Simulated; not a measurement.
# CsSn: competing structures

Theory: DFT PBE, scalar-relativistic, plane waves, PAW. Settings: cutoff 420 eV, Γ-centred meshes no coarser than 0.19 Å⁻¹ for metals and 0.3 Å⁻¹ for insulators (2π included), Gaussian smearing.

Temperature and zero-point effects are left out. Larger cells and other orderings weren't all tried, so the list isn't exhaustive. The k mesh leaves about 4 meV/atom of noise in metals. No run is spin-polarised.

| # | started from | space group | atoms | V (Å³/atom) | ΔE (meV/atom) | gap on mesh (eV) |
| --- | --- | --- | --- | --- | --- | --- |
| 1 | database cell | I4_1/acd (No. 142) | 32 | 48.2 | 0 | 0.77 |
| 2 | CuPt (L1_1) type | R-3m (No. 166) | 2 | 41.2 | 517 | 0.00 |
| 3 | wurtzite type, changed | P6_3mc (No. 186) | 4 | 43.2 | 655 | 0.00 |

The lowest structure: Space group I4_1/acd (No. 142), tetragonal, a = 12.360 Å, c = 20.198 Å. Cs on Wyckoff site f (8 atoms of the primitive cell) is coordinated by 6 Sn at 4.06–4.21 Å and 5 Cs at 4.20–4.40 Å; Cs on Wyckoff site e (8 atoms of the primitive cell) is coordinated by 8 Sn at 4.09–4.19 Å and 4 Cs at 4.20–4.40 Å; Sn is coordinated by 3 Sn at 3.00 Å. Its energy against the elements is -0.322 eV/atom. The zero of energy is the lowest elemental structures computed at the same level; no fitted shifts are applied.

```xyz
32
Lattice="-6.1801 6.1801 10.0992 6.1801 -6.1801 10.0992 6.1801 6.1801 -10.0992" Properties=species:S:1:pos:R:3 pbc="T T T"
Cs   -1.4945    4.6856   10.0992
Cs    1.4944   -1.4944    5.0496
Cs   -1.4944    1.4944    5.0496
Cs    7.6746    1.4945    0.0000
Cs    1.4945    1.4945   15.1488
Cs    4.6857    1.4944   10.0992
Cs    1.4944    4.6857    0.0000
Cs    4.6856    4.6856    5.0496
Cs    4.4470   -3.0901    7.5744
Cs    3.0901   -1.7331   12.6240
Cs    3.0901    7.9132    2.5248
Cs    1.7331    9.2702   -2.5248
Cs    1.7331    3.0901    7.5744
Cs    3.0901    1.7331    2.5248
Cs    3.0901    4.4470   12.6240
Cs    4.4470    3.0901   -2.5248
Sn    0.7605    4.8897    3.9903
Sn    4.8897    0.7605    6.1090
Sn    7.4705   -0.7605    6.1089
Sn    0.7605    1.2904   11.1586
Sn    5.4196    4.8897    1.0593
Sn    1.2904    0.7605   -1.0593
Sn    4.8897    5.4196    9.0399
Sn   -0.7605    7.4705    3.9903
Sn    5.4196   -4.8897   11.1586
Sn    1.2904   -0.7605    9.0399
Sn    4.8897    6.9406   -1.0593
Sn    5.4196   -1.2904    3.9903
Sn    6.9406    1.2904    3.9903
Sn   -1.2904    5.4196    6.1089
Sn    1.2904    6.9406    6.1089
Sn    0.7605   11.0698    1.0593
```

The second: Space group R-3m (No. 166), trigonal, a = 3.816 Å, c = 19.620 Å. Cs is coordinated by 6 Cs at 3.82 Å and 6 Sn at 3.94 Å; Sn is coordinated by 6 Sn at 3.82 Å and 6 Cs at 3.94 Å.

Q: Which structure would take over first under pressure, if all were incompressible?

A: Number 2, R-3m (No. 166), has the least ΔE/ΔV: 517 meV/atom over 48.22 − 41.24 Å³/atom, about 12 GPa. This crude estimate ignores compression.

Run times: 7 of the runs behind this took 4.6 s to 5.7 min of wall time each (median 95 s), on 1 to 4 threads of various Arm Neoverse and Intel Xeon processors (where recorded). Launch command of the longest: `dft run input.yaml --threads 4 --pin off --max-ram 10240MiB --backend cpu --events-out ev --progress --plain --runs-dir out`. Some hosts were shared with other jobs. The program was a development build.
